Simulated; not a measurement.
# ZnS with Au replacing Zn, one structure, two calculations

Cell: a supercell of ZnS (space group P6_3mc) built from an entry of the Crystallography Open Database (COD), with the ions relaxed around the defect (PBE).

```cif
data_Zn23AuS24
_symmetry_space_group_name_H-M 'P3m1'
_symmetry_Int_Tables_number 156
_cell_length_a 7.6240
_cell_length_b 7.6240
_cell_length_c 18.6900
_cell_angle_alpha 90.000
_cell_angle_beta 90.000
_cell_angle_gamma 120.000
loop_
_atom_site_label
_atom_site_type_symbol
_atom_site_symmetry_multiplicity
_atom_site_Wyckoff_symbol
_atom_site_fract_x
_atom_site_fract_y
_atom_site_fract_z
Zn1 Zn 3 d 0.6663 0.8331 0.9989
Zn2 Zn 1 c 0.6667 0.3333 0.9968
Zn5 Zn 3 d 0.6632 0.8316 0.5027
Zn6 Zn 1 c 0.6667 0.3333 0.5013
Zn9 Zn 3 d 0.8326 0.1674 0.1635
Zn12 Zn 1 b 0.3333 0.6667 0.1657
Zn13 Zn 1 a 0.0000 0.0000 0.6673
Zn14 Zn 3 d 0.9990 0.4995 0.6682
Au Au 1 a 0.0000 0.0000 0.3350
Zn18 Zn 3 d 0.0027 0.5013 0.3345
Zn21 Zn 3 d 0.8336 0.1664 0.8330
Zn24 Zn 1 b 0.3333 0.6667 0.8332
S25 S 3 d 0.6662 0.8331 0.1246
S26 S 1 c 0.6667 0.3333 0.1220
S29 S 3 d 0.6653 0.8327 0.6268
S30 S 1 c 0.6667 0.3333 0.6257
S33 S 3 d 0.8277 0.1723 0.2884
S36 S 1 b 0.3333 0.6667 0.2911
S37 S 1 a 0.0000 0.0000 0.7917
S38 S 3 d 0.9999 0.4999 0.7924
S41 S 1 a 0.0000 0.0000 0.4647
S42 S 3 d 0.9999 0.5000 0.4584
S45 S 3 d 0.8338 0.1662 0.9578
S48 S 1 b 0.3333 0.6667 0.9581
```

One atom of each set is listed.

First run. All values are calculated (DFT, PBE, plane waves and PAW, scalar-relativistic, 420 eV cutoff, Γ-centred 3×3×1 k-points, Fermi–Dirac smearing 0.01 eV, cell charge +1), not measured.

```
site  V_zz (10²¹ V/m²)     η
 Zn1              0.60  0.35
 Zn2              0.84  0.00
 Zn5             -1.27  0.32
 Zn6             -0.88  0.00
 Zn9              1.01  0.10
Zn12              0.62  0.00
Zn14             -0.36  0.39
  Au             -21.1  0.00
Zn18              1.99  0.62
 S25              0.82  0.81
 S29              0.43  0.54
 S33              6.65  0.49
 S41             -0.82  0.00
 S42              0.56  0.84
```

Second run. The same atoms and settings, except that the functional is r2SCAN and the cutoff is 500 eV.

(1) Given the first result, estimate the second.

Answers

(1) 

```json
{"site": "Zn1", "V_zz": "0.65", "η": "0.33", "change of V_zz": "+0.05"}
{"site": "Zn2", "V_zz": "0.90", "η": "0.00", "change of V_zz": "+0.06"}
{"site": "Zn5", "V_zz": "-1.30", "η": "0.34", "change of V_zz": "-0.03"}
{"site": "Zn6", "V_zz": "-0.90", "η": "0.00", "change of V_zz": "-0.02"}
{"site": "Zn9", "V_zz": "1.07", "η": "0.12", "change of V_zz": "+0.06"}
{"site": "Zn12", "V_zz": "0.65", "η": "0.00", "change of V_zz": "+0.03"}
{"site": "Zn14", "V_zz": "-0.38", "η": "0.38", "change of V_zz": "-0.02"}
{"site": "Au", "V_zz": "-23.0", "η": "0.00", "change of V_zz": "-1.88"}
{"site": "Zn18", "V_zz": "2.06", "η": "0.64", "change of V_zz": "+0.07"}
{"site": "S25", "V_zz": "0.80", "η": "0.74", "change of V_zz": "-0.02"}
{"site": "S29", "V_zz": "0.46", "η": "0.50", "change of V_zz": "+0.03"}
{"site": "S33", "V_zz": "7.18", "η": "0.46", "change of V_zz": "+0.53"}
{"site": "S41", "V_zz": "-0.73", "η": "0.00", "change of V_zz": "+0.09"}
{"site": "S42", "V_zz": "0.55", "η": "0.95", "change of V_zz": "-0.01"}
```

The largest change of V_zz is on Au, from -21.1 to -23.0. In per cent, |V_zz| changes by +9 on Au, +8 on S (all sites that start above 2). The table leaves out 10 of the 24 sites, with |V_zz| up to 1.19; their tensors move by 0.02 at most along any direction. The statements above cover all sites.

The run isn't spin-polarised, and a state with spin may lie lower. The defect repeats with the cell of 48 atoms, so it feels its images: sites between two images don't show the values beside a lone defect, and zeros or small values of η there can come from the images' arrangement. S and Zn carry a gradient in the pure host already, so the values there aren't the defect's effect alone. The relaxation keeps the site symmetry 3m of the start, so the impurity can move only along its axis; a distortion that would localise the partly filled state isn't explored. A uniform background compensates the cell's charge. The defect cell has no gap above 0.1 eV on its mesh, so the values can hang on the smearing and the k-mesh. Spin–orbit coupling is left out, which by the program's warning shifts gradients at and beside heavy atoms such as Au by some per cent, and by up to a factor of two.
For the second run: With these PAW files V_zz is typically within 2 to 3 % of all-electron values, but misses above 10 % occur on Au, Zn.

Of two timed runs behind this (inputs of 48 atoms), the shorter took 2 min of wall time and the longer 2.8 min, on 4 threads of Arm Neoverse V1. Launch command: `dft run input.yaml --threads 4 --pin off --max-ram 8192MiB --backend cpu --events-out ev --progress --plain --runs-dir out`. The machines were shared with other jobs. The program was a development build.
